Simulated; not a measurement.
## Calculated ⁹¹Zr nuclear quadrupole resonance for ZrO2

Cell: a Materials Project structure (computed, not necessarily an observed phase), taken as it stands.

```cif
data_ZrO2
_symmetry_space_group_name_H-M 'Pbca'
_symmetry_Int_Tables_number 61
_cell_length_a 5.0981
_cell_length_b 10.0931
_cell_length_c 5.2714
_cell_angle_alpha 90.000
_cell_angle_beta 90.000
_cell_angle_gamma 90.000
loop_
_atom_site_label
_atom_site_type_symbol
_atom_site_symmetry_multiplicity
_atom_site_Wyckoff_symbol
_atom_site_fract_x
_atom_site_fract_y
_atom_site_fract_z
Zr Zr 8 c 0.7531 0.3845 0.9659
O9 O 8 c 0.6278 0.2899 0.6253
O17 O 8 c 0.9975 0.4776 0.2612
```

One atom of each set is listed.

All values are calculated (DFT, r2SCAN, plane waves and PAW, scalar-relativistic, 500 eV cutoff, Γ-centred 5×3×4 k-points, Fermi–Dirac smearing 0.02 eV), not measured.

⁹¹Zr: I = 5/2, Q = -176.0 mb (year-2017 value). Static lattice, zero field.

Problem. The simulated lines lie at 3.32, 6.43 MHz. What are |C_Q|, η and |V_zz| at Zr?

Solution. For I = 5/2 and η = 0 the lines are 3|C_Q|/20 and twice that; η pulls their ratio below 2. Here |C_Q| = 21.6 MHz, η = 0.16 and |V_zz| = 5.06 × 10²¹ V/m². The calculation gives V_zz positive; the lines don't show the sign. The site has 7 O at 2.05–2.23 Å.

Without spin–orbit coupling (the program notes it for Zr) the gradients can shift by some per cent, and by up to a factor of two, as the program warns.

Run time: a run of the calculation behind this (24 atoms in its input) took 2.3 min of wall time on one thread of Arm Neoverse V1. The command was `dft run input.yaml --threads 1 --pin off --max-ram 2560MiB --backend cpu --events-out ev --progress --plain --runs-dir out`. The host was shared, and the program was a development build.
